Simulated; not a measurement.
The cell is ZnSnP2 (P-4m2) from a database of computed structures; cell and atoms were relaxed with r2SCAN. It is tetragonal, P-4m2 (No. 115); a = 4.005 Å, c = 5.630 Å in the conventional setting, 22.58 Å³ an atom. Around Zn lie 4 P at 2.38 Å; around Sn lie 4 P at 2.52 Å; around P lie 2 Zn at 2.38 Å and 2 Sn at 2.52 Å.

```cif
data_structure
_symmetry_space_group_name_H-M 'P-4m2'
_symmetry_Int_Tables_number 115
_cell_length_a 4.0052
_cell_length_b 4.0052
_cell_length_c 5.6300
_cell_angle_alpha 90.000
_cell_angle_beta 90.000
_cell_angle_gamma 90.000
_cell_volume 90.31
loop_
_atom_site_label
_atom_site_type_symbol
_atom_site_symmetry_multiplicity
_atom_site_Wyckoff_symbol
_atom_site_fract_x
_atom_site_fract_y
_atom_site_fract_z
_atom_site_occupancy
Zn1 Zn 1 a 0.00000 0.00000 0.00000 1
Sn1 Sn 1 c 0.50000 0.50000 0.50000 1
P1 P 2 g 0.00000 0.50000 0.22692 1
```

3 runs of the program on this cell differ in the functional (and in the settings that go with it). Levels are in eV from each run's valence top; v1 is the last filled band, c1 the first empty one.

Run A, mean stress -2.8 GPa (compression positive):
```
point     v5     v3     v1    c1    c2    c3
    Γ  -2.82  -0.11   0.00  0.39  1.22  2.22
    X  -4.42  -3.09  -0.78  1.94  3.59  4.12
    M  -5.27  -2.74  -1.90  0.88  1.26  1.26
    Z  -3.23  -2.13  -1.34  1.43  1.92  3.32
    R  -5.75  -1.51  -0.70  0.40  1.96  3.67
    A  -5.03  -3.48  -2.75  3.27  3.89  3.89
```

Run B, mean stress 0.0 GPa (compression positive):
```
point     v5     v3     v1    c1    c2    c3
    Γ  -2.92  -0.09   0.00  0.93  1.57  2.75
    X  -4.46  -3.12  -0.80  2.37  4.08  4.59
    M  -5.32  -2.82  -1.96  1.24  1.63  1.63
    Z  -3.22  -2.20  -1.37  1.81  2.30  3.84
    R  -5.84  -1.55  -0.72  0.86  2.51  4.05
    A  -5.07  -3.54  -2.80  3.72  4.30  4.30
```

Run C, mean stress +0.5 GPa (compression positive):
```
point     v5     v3     v1    c1    c2    c3
    Γ  -3.01  -0.07   0.00  1.37  2.01  3.25
    X  -4.65  -3.29  -0.87  2.91  4.64  5.19
    M  -5.60  -2.91  -2.06  1.70  2.04  2.04
    Z  -3.31  -2.22  -1.46  2.29  2.84  4.33
    R  -6.14  -1.56  -0.79  1.31  3.03  4.62
    A  -5.30  -3.65  -2.96  4.39  4.83  4.83
```

Task: Match the runs to LDA, r2SCAN, HSE06.

Result: A is LDA, B is r2SCAN, C is HSE06. In order of the gap: LDA 0.39, r2SCAN 0.86, HSE06 1.31 eV. The stress vanishes for r2SCAN, which relaxed the cell.

No spin polarisation and no zero-point or thermal motion.

No spin-orbit coupling is included; it can move band edges with weight on the heavy atoms by tenths of an eV.

The program warns that its thresholds are loose for a hybrid's stress.

The meshes of the hybrids are coarse, so their gaps aren't converged to the digits shown.

Time and hardware: 6 timed runs behind this (inputs of 4 atoms) took 4.8 to 92 s of wall time each (median 15 s), on 2 threads of Arm Neoverse V1. Of these: LDA single point, 4.8 s; r2SCAN single point, 11 s; r2SCAN relaxation, 37 s; HSE06 single point, 92 s. Launch command: `dft run input.yaml --threads 2 --pin off --max-ram 2211MiB --backend cpu --events-out ev --progress --plain --runs-dir out`. Each time covers all that its run computed. The hosts were shared with other jobs. The program was a development build.
